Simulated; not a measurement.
Relaxed structure of BF3 on the (111) surface of Au, one molecule per 29.2 Å² (the molecule's atoms stand last):

```
Au B F
1.0
     5.80279    0.00000    0.00000
    -2.90140    5.02536    0.00000
     0.00000    0.00000   22.73796
Au B F
12 1 3
Direct
  0.33333 0.16667 0.35183
  0.33333 0.66667 0.35183
  0.83333 0.16667 0.35183
  0.83333 0.66667 0.35183
  0.66664 0.33332 0.46170
  0.66668 0.83336 0.46170
  0.16667 0.33333 0.46146
  0.16668 0.83332 0.46170
  0.99993 0.49980 0.57129
  0.00020 0.00013 0.57129
  0.49987 0.50007 0.57129
  0.50000 0.00000 0.57184
  0.16667 0.33333 0.72113
  0.95339 0.09243 0.72158
  0.13905 0.54661 0.72158
  0.40757 0.36095 0.72158
```

Method: DFT PBE+D3(BJ), scalar-relativistic, plane waves, PAW. Settings: cutoff 420 eV, Γ-centred mesh 4×4×1 on the computed 16-atom cell, Gaussian smearing of 0.10 eV; no spin polarisation. A dipole correction removes the field between periodic images along c.

The slab and the molecular layer are also computed alone at these places.

**Question.** How does the adsorption energy per molecule split into interaction and deformation?

**Answer.** E_ads = -0.237 eV: interaction of the rigid parts -0.222 eV, deformation of the slab +0.004 eV, deformation of the molecule with its lateral interactions -0.019 eV.

**Question.** How much charge moves across the plane at z = 14.70 Å, midway between slab and molecule?

**Answer.** No net charge (under 0.01 e); half the integral of |Δρ| is 0.05 e.

Wall time of the runs, where recorded: PBE+D3(BJ) single point (3 runs, 4 to 16 atoms), 0.59 to 3.9 s each; PBE+D3(BJ) cell relaxation, 4 s; PBE+D3(BJ) relaxation (4 runs, 4 to 16 atoms), 15 to 79 s each. They ran on 4 threads of various AMD EPYC, Arm Neoverse and Intel Xeon processors. The times give a sense of scale, and aren't a controlled comparison. The hosts were shared, so the times are rough. The program was a development build.
